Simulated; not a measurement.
# A series in volume scale on MgO

Free energy against uniform scaling of the volume at fixed shape and fractions; periodic cell, basis, potentials, k mesh and filling as listed. The results are calculated, by an electronic-structure code.

The cell before it is scaled or strained (space group P6_3mc, No. 186):
```
MgO
1.0
      3.3188     0.0000     0.0000
     -1.6594     2.8741     0.0000
      0.0000     0.0000     4.9994
Mg O
2 2
Direct
  0.33333 0.66667 0.00216
  0.66667 0.33333 0.50216
  0.33333 0.66667 0.40244
  0.66667 0.33333 0.90244
```

Settings of every row: functional LDA; dispersion none; accuracy low; potentials PAW; wave cutoff 420 eV; density cutoff 1680 eV; k mesh 7x7x4; k shift 0x0x0; occupations fixed; smearing width 0 eV; spin none.

Limits: loose SCF threshold; the cell comes from a prototype or a list of computed structures and needn't be the stable phase.

```csv
row,volume scale,V (Å³/atom),energy above lowest point (meV/atom)
1,0.9406,11.214,0.3
2,0.9703,11.568,0
3,1,11.922,8.1
4,1.0297,12.276,?
5,1.0594,12.63,44.7
```

Question: what energy above lowest point should row 4 give?

Worked fit of energy above lowest point. Take u = (V_r/V)^(2/3) − 1 with V_r = 11.745 Å³ an atom, which is twice the finite (Eulerian) strain; such expansions in the strain, on which the Birch-Murnaghan equation of state is built, carry the rest volume and the bulk modulus. The shown rows have u = 0.03132, 0.01017, -0.00992, -0.04728. Least squares give energy above lowest point = 3.09 − 404.4 × u + 10064 × u² meV/atom; a straight line predicts inner rows, each left out in turn, worse (root mean square 9.8 against 0.031 meV/atom). All shown rows lie on it to the printed digit. Its lowest point lies at u = 0.0201, or V = 11.4 Å³ an atom, and the curvature there gives the bulk modulus at fixed shape and fractions, B = (4/9)(1 + u)² E″(u)/V = 131 GPa. Letting shape and atoms relax would as a rule lower it, by much in layered, chain or molecular crystals. The withheld row has u = -0.02905, so the fit gives 3.09 − 404.4 × (-0.02905) + 10064 × (-0.02905)² = 23.3 meV/atom.

The calculation gave 23.3 meV/atom. The fit meets it to the printed digit.

Time and hardware: 5 timed runs behind this (inputs of 4 atoms) took 1.1 to 1.5 s of wall time each (median 1.3 s), on one thread of Arm Neoverse V2. The hosts were shared with other jobs. The program was a development build.
